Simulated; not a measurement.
Runs of the program on KNiF3. Symmetry: Pm-3m, No. 221, cubic system. Conventional cell: a = 4.000 Å, b = 4.000 Å, c = 4.000 Å, α = 90.00°, β = 90.00°, γ = 90.00°. Ni (site symmetry m-3m) has 6 F at 2.00 Å as nearest neighbours. K (site symmetry m-3m) has 12 F at 2.83 Å as nearest neighbours. F (site symmetry 4/mmm) has 2 Ni at 2.00 Å as nearest neighbours.

```tsv
task	level	cutoff (eV)	basis error allowed	gap on the mesh (eV)	pressure (GPa)	moment (μB)
band structure	r2SCAN	393	0.002 eV/atom	2.74	0.5	2.00
band structure	PBEsol	393	0.002 eV/atom	0.60	0.1	2.00
band structure	LDA	393	0.002 eV/atom	-	-5.5	(a)
single point	PBEsol	425	0.001 eV/atom	0.60	0.1	2.00
```

Alike in all rows: potentials or basis all-electron LAPW, scalar-relativistic; spin collinear, ferromagnetic start; cell as given; k mesh 7 × 7 × 7; smearing fermi-dirac 0.05 eV.

Fill in the values left out.

(a) 1.92.

Caveats: a cell with one magnetic atom can't hold antiferromagnetic order, which such compounds often take; the mesh misses the band edges, which the band path finds closer together (some runs); semilocal functionals often make such compounds metallic where correlation or magnetic order opens a gap, which also shifts bond lengths (some runs); an odd mesh through Γ misses points on the zone boundary, where band edges often lie (some runs).

The runs don't all hold the same shells in valence.

Wall times with 5 atoms in the input: PBEsol single point, 33 s; PBEsol band structure, 38 s; LDA band structure, 46 s; r2SCAN band structure, 67 s. They ran on 4 threads of Intel Xeon at 2.5 GHz (Skylake/Cascade Lake). Each time covers all that its run computed. The hosts were shared, and the program was a development build.
